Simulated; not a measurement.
TaRu, 2 atoms in the cell. Symmetry: P4/mmm, No. 123, tetragonal system. The conventional cell has a = 3.053 Å, b = 3.053 Å, c = 3.389 Å, α = 90.00°, β = 90.00°, γ = 90.00°. Ta (site symmetry 4/mmm) has 8 Ru at 2.74 Å and 4 Ta at 3.05 Å as nearest neighbours. Ru (site symmetry 4/mmm) has 8 Ta at 2.74 Å and 4 Ru at 3.05 Å as nearest neighbours. 

* Program: an electronic-structure code
* Task: band structure
* Functional: PBEsol
* Potentials or basis: all-electron LAPW, non-relativistic
* Cutoff: 272 eV (chosen from the basis error)
* Basis error allowed: 0.001 eV/atom
* k mesh: 9 × 9 × 8
* Occupations: fermi-dirac, width 0.05 eV
* Spin: no spin polarisation

Potentials or basis: all-electron LAPW, non-relativistic.

The run is started by

```console
$ dft run input.yaml --threads 1 --pin off --max-ram 3072MiB --backend cpu --events-out ev --progress --plain --runs-dir out
```

Hardware: 1 thread of Arm Neoverse V1, on a shared host.

Task: Estimate the wall time of this run.

Result: It took 55 s on 1 thread of Arm Neoverse V1, on a shared host, peak memory 0.46 GiB. Counts: scf iterations 12, plane waves 313, k points 75, bands 42.
